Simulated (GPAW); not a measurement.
Crystal: Ti.

```
Ti
1.0
     2.95000    0.00000    0.00000
    -1.47500    2.55477    0.00000
     0.00000    0.00000    4.68000
Ti
2
Direct
  0.66667 0.33333 0.75000
  0.33333 0.66667 0.25000
```

- Program: GPAW 26.7.0
- Task: relaxation of cell and atoms
- Functional: PBEsol
- Potentials or basis: PAW data sets generated in the run's folder for this functional
- Cutoff: 600 eV
- Basis: pw
- k mesh: 9 × 9 × 5
- Occupations: fermi-dirac, width 0.05 eV
- Spin: no spin polarisation

At the start: pressure -6.3 GPa; volume 17.64 Å³/atom.

Question: Where does the relaxation end?

Answer: Over 4 steps the energy falls by 15.2 meV/atom and the volume is 16.65 Å³/atom (-5.6 %); space group P6_3/mmc (No. 194, to 0.05 Å).

Step by step:
| step | energy change (eV) | largest force (eV/Å) | pressure (GPa) | volume (Å³) |
| --- | --- | --- | --- | --- |
| 1 | 0.0000 | 0.0000 | -6.32 | 35.27 |
| 2 | -0.0156 | 0.0000 | -4.81 | 34.75 |
| 3 | -0.0298 | 0.0000 | 0.28 | 33.23 |
| 4 | -0.0304 | 0.0000 | -0.01 | 33.31 |

Final structure:
```yaml
crystal:
  lattice:
    - [2.89672, 0.00000, 0.00000]
    - [-1.44836, 2.50864, 0.00000]
    - [0.00000, 0.00000, 4.58328]
  atoms:
    - { symbol: Ti, position: [0.66667, 0.33333, 0.75000] }
    - { symbol: Ti, position: [0.33333, 0.66667, 0.25000] }
```

Caveat: the real-space grid changes only in steps as the cell moves.

Timing: the PBEsol cell relaxation behind this (2 atoms in its input) took 85 s on one thread of Arm Neoverse V2. The host was shared with other jobs, which can slow a run.
